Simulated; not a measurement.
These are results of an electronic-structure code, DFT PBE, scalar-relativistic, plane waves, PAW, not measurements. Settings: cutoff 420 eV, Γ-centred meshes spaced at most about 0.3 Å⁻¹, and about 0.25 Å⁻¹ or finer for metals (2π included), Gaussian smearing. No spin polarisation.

These are static total energies at zero pressure.

Compare these two cells of InSb, each relaxed at this level.

A.

```yaml
crystal:
  lattice:
    - [0.00000, 3.31741, 3.31741]
    - [3.31741, 0.00000, 3.31741]
    - [3.31741, 3.31741, 0.00000]
  atoms:
    - { symbol: In, position: [0.00000, 0.00000, 0.00000] }
    - { symbol: Sb, position: [0.75000, 0.75000, 0.75000] }
```

B.

```yaml
crystal:
  lattice:
    - [-1.65225, 2.79103, 3.06171]
    - [1.65225, -2.79103, 3.06171]
    - [1.65225, 2.79103, -3.06171]
  atoms:
    - { symbol: In, position: [0.50000, 0.00000, 0.50000] }
    - { symbol: Sb, position: [0.00000, 0.50000, 0.50000] }
```

**Question.** Which is lower in energy, and by how much?

**Answer.** A is lower, by 130 meV/atom. A has the zinc blende type, space group F-43m (No. 216), 36.5 Å³/atom and no gap on its mesh; B has space group Immm (No. 71), 28.2 Å³/atom and no gap. Counting Sb atoms around In (those within 1.25 times the shortest such distance or 1.15 times the sum of covalent radii), A has In 4 and B has In 6. The lower one is the more open, so pressure narrows the difference. Origin: A, reached from a cell as deposited in COD, among other starts; B, reached from a Materials Project cell (its symmetry changed). Shaken at random and relaxed again, A came back. Checks on A: no imaginary mode at Γ (other wave vectors untested).

These runs have no spin–orbit coupling, which can matter for Sb. The zero gap of F-43m may come from the functional, which often closes small gaps.
